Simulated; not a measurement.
**Rb: frozen-core PAW against all-electron methods**

```
CELL_PARAMETERS angstrom
-2.39474 2.39474 8.54489
2.39474 -2.39474 8.54489
2.39474 2.39474 -8.54489
ATOMIC_POSITIONS crystal
Rb 0.25000 0.75000 0.50000
Rb 0.50000 0.50000 0.00000
```

Atoms are numbered in the order listed.

The cell is the one relaxed in the Materials Project (mp-639736), not relaxed further here; entries there can be hypothetical. The listed cell was then made from it by scaling, straining or moving an atom.

Methods: DFT, r2SCAN, PAW with the program's default frozen-core files, scalar-relativistic; DFT, r2SCAN, all-electron LAPW, scalar-relativistic.

For PAW: a Γ-centred 12×12×12 k mesh, Fermi–Dirac smearing of 0.03 eV, cutoff 500 eV, no spin polarisation; the PAW files were made with PBE, and the program remakes their frozen cores for this functional. LAPW targets a basis error of 0.5 meV/atom. The runs share mesh, smearing and spin set-up. Plane-wave (PAW) pressures include the program's estimate of the Pulay term.

Stress and pressure are positive in compression.

The change that made this cell: volume scaled by 1.02.

```tsv
quantity	PAW	LAPW
pressure (GPa)	-0.01	0.00
stress xx (GPa)	-0.06	-0.06
stress zz (GPa)	0.10	0.10
```

Of two timed runs behind this (inputs of 2 atoms), the shorter needed 24 s of wall time and the longer 50 s, on one thread (processor not recorded). Launch command: `dft run input.yaml --threads 1 --pin off --max-ram 2048MiB --backend cpu --events-out ev --progress --plain --runs-dir out`. The program was a development build.
